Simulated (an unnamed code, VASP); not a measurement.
**One calculation of MoSe2, two programs**

The input INCAR:

```
SYSTEM = MoSe2
PREC = Accurate
ENCUT = 520
EDIFF = 1E-6
ISMEAR = 0
SIGMA = 0.02
LREAL = .FALSE.
LASPH = .TRUE.
NELM = 60
ALGO = Fast
ISIF = 2
LWAVE = .FALSE.
LCHARG = .FALSE.
LDIPOL = .TRUE.
IDIPOL = 3
DIPOL = 0.5 0.5 0.500
GGA = PE
IVDW = 12
NBANDS = 35
```

File KPOINTS:

```
regular mesh
0
G
  9 9 1
  0 0 0
```

POSCAR

```
MoSe2
1.0
    3.2798720100      0.0000000000      0.0000000000
   -1.6399360050      2.8404524818      0.0000000000
    0.0000000000      0.0000000000     45.4285603778
Se Mo
4 2
Direct
    0.3333333333      0.6666666667      0.3929807416
    0.3333333333      0.6666666667      0.4667051300
    0.6666666667      0.3333333333      0.5332948700
    0.6666666667      0.3333333333      0.6070192584
    0.6666666667      0.3333333333      0.4298468093
    0.3333333333      0.6666666667      0.5701531907
```

Input for the unnamed code:

```yaml
crystal:
  lattice:
    - [3.27987201, 0.0, 0.0]
    - [-1.639936005, 2.8404524818, 0.0]
    - [0.0, 0.0, 45.4285603778]
  atoms:
    - { symbol: Se, position: [0.3333333333, 0.6666666667, 0.3929807416] }
    - { symbol: Mo, position: [0.6666666667, 0.3333333333, 0.4298468093] }
    - { symbol: Se, position: [0.3333333333, 0.6666666667, 0.46670513] }
    - { symbol: Se, position: [0.6666666667, 0.3333333333, 0.53329487] }
    - { symbol: Mo, position: [0.3333333333, 0.6666666667, 0.5701531907] }
    - { symbol: Se, position: [0.6666666667, 0.3333333333, 0.6070192584] }
  periodic: [true, true, false]
basis:
  ecutwfc: 420
kpoints:
  mp_grid: { grid: [9, 9, 1] }
  band_path:
    path:
      - [0.0, 0.0, 0.0]
      - [0.5, 0.0, 0.0]
      - [0.3333333333, 0.3333333333, 0.0]
      - [0.182292, 0.182292, 0.0]
    npoints: 1
hamiltonian:
  xc: pbe
  dispersion: d3bj
scf:
  occupations: { method: gaussian, width: 0.02 }
  n_extra_bands: 6
output:
  forces: true
  stress: true
  eigenvalues: true
```

Alike in both runs: task single point; functional PBE; dispersion D3(BJ); k mesh 9 × 9 × 1; occupations gaussian, width 0.02 eV; no spin polarisation.

|  | VASP | unnamed code |
| --- | --- | --- |
| version | VASP 6.6.1 | unnamed code |
| potentials or method | VASP PAW PBE potentials, release 64 (Se, Mo_sv) | scalar-relativistic, plane waves, PAW |
| plane-wave cutoff (eV) | 520 | 420 |
| valence electrons in the cell | 52 | 92 |

The unnamed code gave:

```
gap on the k mesh at the Fermi level (eV) : 1.19
least direct gap on the mesh (eV)         : 1.51
rms of the force components (eV/Å)        : 0.000
```

Problem. Which values does VASP return?

Solution. gap on the k mesh at the Fermi level (eV): 1.18; least direct gap on the mesh (eV): 1.51; rms of the force components (eV/Å): 0.017.

The two sets of potentials don't hold the same shells in valence.

PBE gaps usually lie below the measured ones, often by a third to a half.

How long it took:

|  | unnamed code | VASP |
| --- | --- | --- |
| wall time | 7.5 s | not given |
| run on | 4 threads | 1 core |
| processor | Intel Xeon Platinum 8488C (Sapphire Rapids) | AMD EPYC 7R13 (Zen 3) |
| launch command | `dft run input.yaml --threads 4 --pin off --max-ram 10240MiB --backend cpu --events-out ev --progress --plain --runs-dir out` | `mpirun -np 1 vasp_std > vasp.out` |

Each run was timed once on a host shared with other jobs, which can slow it. A run may also have computed things that aren't shown. The unnamed code was a development build.
